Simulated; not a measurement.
## NbPO5: field gradients at two levels of theory

Cell: an entry of the Crystallography Open Database (COD) (the cell was measured well above room temperature), its atoms then relaxed with PBE in this cell.

Space group P4/nmm:1 (No. 129); a = 6.4043, c = 4.1196 Å.

```csv
site,Wyckoff,site symmetry,x,y,z
Nb,2c,4mm,0.5000,0.0000,0.7876
P,2b,-4m2,0.5000,0.5000,0.5000
O5,2c,4mm,0.5000,0.0000,0.2164
O7,8i,.m.,0.0000,0.1940,0.2814
```

One atom of each set is listed.

First run. All values are calculated (DFT, PBE, plane waves and PAW, scalar-relativistic, 420 eV cutoff, Γ-centred 4×4×6 k-points, Fermi–Dirac smearing 0.02 eV), not measured.

```csv
site,V_zz (10²¹ V/m²),η
Nb,1.09,0.00
P,0.96,0.00
O5,-0.34,0.00
O7,9.89,0.00
```

Second run. The same atoms and settings, except that the functional is r2SCAN and the cutoff is 500 eV.

**Question.** Given the first result, estimate the second.

**Answer.** 

```tsv
site	V_zz	η	change of V_zz
Nb	1.87	0.00	+0.78
P	0.92	0.00	-0.04
O5	-0.22	0.00	+0.12
O7	10.08	0.00	+0.19
```

The largest change of V_zz is on Nb, from 1.09 to 1.87. In per cent, |V_zz| changes by +71 on Nb, -4 on P, +2 on O (all sites that start above 0.5).

Without spin–orbit coupling (the program notes it for Nb) the gradients can shift by some per cent, and by up to a factor of two, as the program warns.
For the first run: At this cell the principal stresses reach 6 GPa in size with PBE, which can matter for small gradients.
For the second run: The largest force is 0.5 eV/Å, so the atoms aren't at the calculated equilibrium and relaxing them would move these values.

Run times: of two timed runs behind this (inputs of 14 atoms), the shorter needed 48 s of wall time and the longer 81 s, on one thread of Arm Neoverse V1. Launch command: `dft run input.yaml --threads 1 --pin off --max-ram 2560MiB --backend cpu --events-out ev --progress --plain --runs-dir out`. The hosts were shared, and the program was a development build.
